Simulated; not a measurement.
**Straining CuNi**

Method: DFT PBEsol, scalar-relativistic, plane waves, PAW. Run with 420 eV cutoff, 18×18×4 k-mesh, Gaussian smearing of 0.10 eV, no spin polarisation.

Reference structure (relaxed):

```yaml
crystal:
  lattice:
    - [2.47150, 0.00000, 0.00000]
    - [-1.23575, 2.14038, 0.00000]
    - [0.00000, 0.00000, 12.19570]
  atoms:
    - { symbol: Cu, position: [0.00000, 0.00000, 0.00000] }
    - { symbol: Cu, position: [0.66667, 0.33333, 0.33333] }
    - { symbol: Cu, position: [0.33333, 0.66667, 0.66667] }
    - { symbol: Ni, position: [0.66667, 0.33333, 0.83333] }
    - { symbol: Ni, position: [0.33333, 0.66667, 0.16667] }
    - { symbol: Ni, position: [0.00000, 0.00000, 0.50000] }
```

Deformation: uniaxial strain along c, with the lengths of a and b and the atoms relaxed and the angles held, all within the symmetry that the strain leaves. Energies are extrapolated to zero smearing. Stress is positive in compression, on the Cartesian axes of the cell above.

```csv
strain (%),ΔE (meV/atom),a (Å),b (Å),c (Å),σxx (GPa),σyy (GPa),σzz (GPa)
-1.5,2.5,2.481,2.481,12.013,0.04,0.04,4.81
+0.0,0.0,2.471,2.471,12.196,0.02,0.02,0.07
+1.5,2.2,2.463,2.463,12.379,0.00,0.00,-4.35
```

Wall-clock times with 6 atoms in the input, where recorded: PBEsol single point, 36 s; PBEsol cell relaxation (2 runs), 2.2 to 3.1 min each. They ran on one thread (processor not recorded). Each time covers all that its run computed. The program was a development build.
